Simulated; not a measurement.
A plane-wave DFT run (scalar-relativistic PAW potentials unless the input names others): input and command.

```yaml
crystal:
  lattice:
    - [1.2343833891, 0.712671582, 7.6019096296]
    - [-1.2343833891, 0.712671582, 7.6019096296]
    - [0.0, -1.425343164, 7.6019096296]
  atoms:
    - { symbol: C, position: [0.9196731969, 0.9196731969, 0.9196731969], spin: 2.0 }
    - { symbol: C, position: [0.2529984635, 0.2529984635, 0.2529984635] }
    - { symbol: C, position: [0.7470015365, 0.7470015365, 0.7470015365] }
    - { symbol: C, position: [0.0803268031, 0.0803268031, 0.0803268031] }
basis:
  ecutwfc: 420
kpoints:
  mp_grid: { grid: [18, 18, 18] }
hamiltonian:
  xc: pbe
  dispersion: d3bj
scf:
  occupations: { method: gaussian, width: 0.01 }
  max_iter: 75
output:
  forces: true
  eigenvalues: true
  stress: true
```

```bash
dft run input.yaml --threads 1 --pin off --max-ram 2560MiB --backend cpu --events-out ev --progress --plain --runs-dir out
```

Task: What will the program do with this input?

Result: The program refuses it, because of a moment without spin polarisation (crystal.atoms[0].spin: not typed → 2.0). Without that key it is accepted.

Abridged log:
```
Error: inconsistent input (magnetization.spin_polarized): false but per-atom `spin:`, `per_species`, `initial_magnetization`, `magnetic_field`, or `spin_locking` is set
```